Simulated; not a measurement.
# Fe2As, a database entry at a rescaled volume

```
Fe As
1.0
     3.61724    0.00000    0.00000
     0.00000    3.61724    0.00000
     0.00000    0.00000    5.95693
Fe As
4 2
Direct
  0.00000 0.00000 0.00000
  0.50000 0.50000 0.00000
  0.00000 0.50000 0.33000
  0.50000 0.00000 0.67000
  0.00000 0.50000 0.73500
  0.50000 0.00000 0.26500
```

Single point with PBE, no spin polarisation. Cutoff 420 eV, PAW datasets, 9×9×6 Γ-centred k mesh, gaussian filling (width 0.1143 eV).

(1) Where is the largest force?

(2) What does the stress say?

(3) What happens at the Fermi level?

(4) Describe some of the short contacts.

Origin: a database entry at a rescaled volume. Caveats: no spin polarisation, so a magnetic state may lie lower; atoms or cell far from equilibrium.

## Answers

(1) The largest is on As5 (and as large on other atoms): 0.25 eV/Å, components (0.00, 0.00, -0.25). It makes 131° with the line to a nearest neighbour, Fe1 at 2.40 Å.

(2) The pressure is -10.9 GPa (compression positive), so with the atoms held at these fractions the cell would first shrink. The principal stresses -16.2, -8.3, -8.3 GPa differ, so its shape would change too.

(3) It is a metal, with about 12 states/eV a cell as the mean within 0.25 eV of the Fermi level, mostly Fe d (96 %).

(4) Fe–As at 2.40 Å: least valence density 0.47 e/Å³ and ELF 0.34 there. Fe–Fe at 2.56 Å: least valence density 0.33 e/Å³ and ELF 0.32 there. These are pseudo-fields; inside the PAW spheres they differ from the all-electron ones.

Cost: the run behind this (6 atoms in its input) needed 82 s of wall time on one thread (processor not recorded). The program was a development build.
